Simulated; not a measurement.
# PbO$_{2}$ as a strained film

Level of theory: DFT PBEsol, scalar-relativistic, plane waves, PAW. Run with 420 eV cutoff, 8×8×10 k-mesh, Gaussian smearing of 0.10 eV, no spin polarisation.

Starting point, cell and atoms relaxed:

```yaml
crystal:
  lattice:
    - [4.99726, 0.00000, 0.00000]
    - [0.00000, 4.99726, 0.00000]
    - [0.00000, 0.00000, 3.41156]
  atoms:
    - { symbol: Pb, position: [0.00000, 0.00000, 0.00000] }
    - { symbol: Pb, position: [0.50000, 0.50000, 0.50000] }
    - { symbol: O, position: [0.30762, 0.30762, 0.00000] }
    - { symbol: O, position: [0.19238, 0.80762, 0.50000] }
    - { symbol: O, position: [0.69238, 0.69238, 0.00000] }
    - { symbol: O, position: [0.80762, 0.19238, 0.50000] }
```

The a-b plane is strained alike in both directions, as on a substrate, while c and the atoms relax within the symmetry that the strain leaves. Stress is positive in compression; energies are free energies at the smearing used, per atom. In a metal the modulus and the response of c depend on the k mesh and the smearing, and in simple metals such as Al they can be off by tens of per cent.

Spin–orbit coupling is left out, which can shift energies with elements as heavy as these.

```
strain (%) c (Å)  σ in plane (GPa)  ΔE (meV/atom)
      -4.5  3.5782              6.71          26.95
      -3.0  3.5161              4.51          12.02
      -1.5  3.4604              2.26           3.04
      +0.0  3.4116              0.03           0.00
      +1.5  3.3692             -2.12           2.81
      +3.0  3.3328             -4.12          11.17
      +4.5  3.3018             -5.90          24.67
```

Question: Get the biaxial modulus twice, from the stresses and from the energies of the innermost pair.

Answer: From stress: M = −Δσ/Δε = (2.26 − (-2.12)) / 0.030 = 146 GPa. Two in-plane directions each store σε/2, so the energy density is Mε²: M = (mean ΔE)/(V ε²) = 2.93 meV / (14.199 Å³ × 0.015²) × 0.16022 GPa Å³/meV = 147 GPa. The two agree.

Question: How well does Mε², with M from the stresses, predict the outermost points?

Answer: 26.2 meV predicted against 26.9 computed at -4.5 %; 26.2 meV predicted against 24.7 computed at +4.5 %. The departures hold terms beyond second order and the noise of the energies.

Question: How does c respond, and up to what thickness can a film with 1 % or 2 % misfit stay coherent on a thick substrate?

Answer: c answers with ε_c = −0.89 ε. In an isotropic solid that ratio is 2ν/(1 − ν), so ν = r/(2 + r) = 0.31. A film of thickness h stores Mε²h per area, 14.6 mJ/m² per nm at 1 %. The Matthews–Blakeslee balance for pure edge misfit dislocations, h = b/(8πf(1 + ν)) × (ln(h/b) + 1), with b taken as the in-plane vector a = 5.00 Å, solved by iteration, gives 5.0 nm at f = 1 % and 1.7 nm at 2 %. This is an isotropic estimate in which the moduli cancel; the real Burgers vector, glide system, anisotropy and slow kinetics can shift it by a factor of a few, mostly upward.

Closed-shell ions balance this formula, so the missing gap can be the error of a semilocal functional.

Wall times with 6 atoms in the input, where recorded: PBEsol single point, 16 s; PBEsol cell relaxation (6 runs), 95 s to 2.1 min each. They ran on one thread of Arm Neoverse V1. Launch command: `dft run input.yaml --threads 1 --pin off --max-ram 2560MiB --backend cpu --events-out ev --progress --plain --runs-dir out`. The times give a sense of scale, and aren't a controlled comparison. The hosts were shared, and the program was a development build.
